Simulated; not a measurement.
## C: computed properties

Theory: DFT PBE, scalar-relativistic, plane waves, PAW.

Settings: cutoff 420 eV, Γ-centred mesh 12×12×8 on the computed 10-atom cell, Gaussian smearing of 0.10 eV; no spin polarisation.

The structure is relaxed at this level of theory with its symmetry kept. This form isn't the element's structure at ambient conditions.

```yaml
crystal:
  lattice:
    - [4.83717, 0.00000, 0.00000]
    - [-2.41859, 4.18911, 0.00000]
    - [0.00000, 0.00000, 4.17248]
  atoms:
    - { symbol: C, position: [0.66667, 0.33333, 0.18393] }
    - { symbol: C, position: [0.33333, 0.66667, 0.18393] }
    - { symbol: C, position: [0.66667, 0.33333, 0.81607] }
    - { symbol: C, position: [0.33333, 0.66667, 0.81607] }
    - { symbol: C, position: [0.50000, 0.50000, 0.34046] }
    - { symbol: C, position: [0.00000, 0.50000, 0.34046] }
    - { symbol: C, position: [0.50000, 0.00000, 0.34046] }
    - { symbol: C, position: [0.50000, 0.50000, 0.65954] }
    - { symbol: C, position: [0.50000, 0.00000, 0.65954] }
    - { symbol: C, position: [0.00000, 0.50000, 0.65954] }
```

(1) Formation energy from the elements' standard states (uncorrected)?

(2) Density of states at the Fermi level?

(3) Löwdin character within 0.5 eV of the Fermi level?

(4) Bulk modulus?

(5) Its pressure derivative?

Results:

(1) +0.569 eV/atom.

(2) 0.57 states/eV per cell.

(3) C 2p 92 %.

(4) 241 GPa.

(5) 3.5.

Time and hardware: 10 of the runs behind this (inputs of 4 to 10 atoms) took 2.5 to 95 s of wall time each (median 47 s), on 1 to 2 threads of Intel Xeon Platinum 8259CL (Skylake/Cascade Lake) or Intel Xeon at 2.7 GHz (where recorded). Of these: PBE cell relaxation, 21 s on 2 threads; PBE single point, 95 s on 2 threads. Each time covers all that its run computed. Some hosts were shared, so the times are rough. The program was a development build.
